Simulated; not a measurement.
# BePd: strain energy, fitted

BePd, Pm-3m, a = 2.829 Å. The structure is a COD entry; whether it is the stable form wasn't checked. The program: PBE, PAW, 420 eV, Γ-centred 14×14×14 mesh on 2 atoms, Gaussian smearing 0.10 eV; no spin polarisation. Series: uniaxial strain along c, with a, b and atoms relaxed; x is the strain in per cent. y is the free energy over the unstrained cell, V0 = 11.318 Å³/atom.

| x (%) | y (meV/atom) |
| --- | --- |
| -3.0 | 4.27 |
| -2.0 | ? |
| -1.0 | 0.14 |
| 0.0 | 0.00 |
| 1.0 | 0.16 |
| 2.0 | 0.50 |
| 3.0 | 0.87 |

Task: Fit y = c2 x² + c3 x³ to the other rows, turn c2 into a modulus, and predict the missing energy.

Result: Least squares on the rows shown. y = 0.2811 x² − 0.06350 x³. In eV per unit strain² c2 is 2.811; this is Young's modulus along the axis (E = ½ Y V0 ε²): 2 × 2.811 × 160.2 / (11.318) = 80 GPa. With a term in x⁴ added, the coefficient of x² becomes 0.2001, 29 % less, which shows how far this figure hangs on the form. At x = -2.0 the fit asked for gives 1.63 meV/atom. The run gave 1.27 meV/atom, so the fit is 0.36 meV/atom too high, 8.4 % of the span of the series, against an rms of 0.11 meV/atom on the fitted rows. With a term in x⁴ added, a fit to the same known rows predicts 1.45 meV/atom, which recovers part of the miss; the known rows don't hold the rest.

Wall times with 2 atoms in the input, where recorded: PBE single point, 2.7 s; PBE cell relaxation (6 runs), 32 to 34 s each. They ran on one thread (processor not recorded). The times give a sense of scale, and aren't a controlled comparison. The program was a development build.
